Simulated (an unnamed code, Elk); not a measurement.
BAs: near-edge spectrum at the B K edge

```
CELL_PARAMETERS angstrom
0.00000 2.38850 2.38850
2.38850 0.00000 2.38850
2.38850 2.38850 0.00000
ATOMIC_POSITIONS crystal
B 0.00000 0.00000 0.00000
As 0.75000 0.75000 0.75000
```

Atoms are numbered in the order listed.

The cell is COD entry 9008833, as deposited and not checked against the literature; nothing was relaxed.

Theory: DFT, PBE, all-electron APW+lo, Dirac cores, scalar-relativistic bands in Elk 11.2.3 with local patches.

Settings: a Γ-centred 12×12×12 k mesh, Fermi–Dirac smearing of 0.272 eV, R·Kmax = 8 on the mean sphere radius, lmax = 10, no spin polarisation; the unnamed code's LAPW agrees with Elk's plain run of this crystal within 0.15 eV in the gap (where the two part, Elk's levels and gaps are left out).

The B 1s shell is put among the bands by a local orbital, and Im ε is summed over dipole transitions between independent particles: no core hole and no many-body shifts, Lorentzian width 0.27 eV, then smoothed by a Gaussian of σ = 0.45 eV. The mean is that of the xx, yy and zz components. Energies count from the threshold (the core level to the lowest empty state), 175 eV on the Kohn–Sham scale; measured edges lie higher. Heights depend on the basis. Peak positions grow less certain, by 1 to 2 eV, past some 12 eV over an onset, and fine ripples come from the finite k mesh.

Intensity scaled to 100 at the maximum of the mean:

```csv
E − threshold (eV),mean
-1.5,3
-0.5,5
0.4,16
1.4,40
2.3,69
3.3,72
4.2,82
5.2,88
6.1,88
7.1,79
8.0,82
9.0,72
9.9,93
10.9,96
11.8,54
12.8,42
13.7,50
14.7,59
15.6,63
16.6,29
17.6,24
```

List the distinct peaks of the mean spectrum (prominence of 5 units or more within this range), on the full energy grid.

5.8 eV (89), 10.6 eV (100), 15.3 eV (69).

Wall times with 2 atoms in the input: unnamed code, 37 s, on one thread (processor not recorded). The unnamed code was a development build.
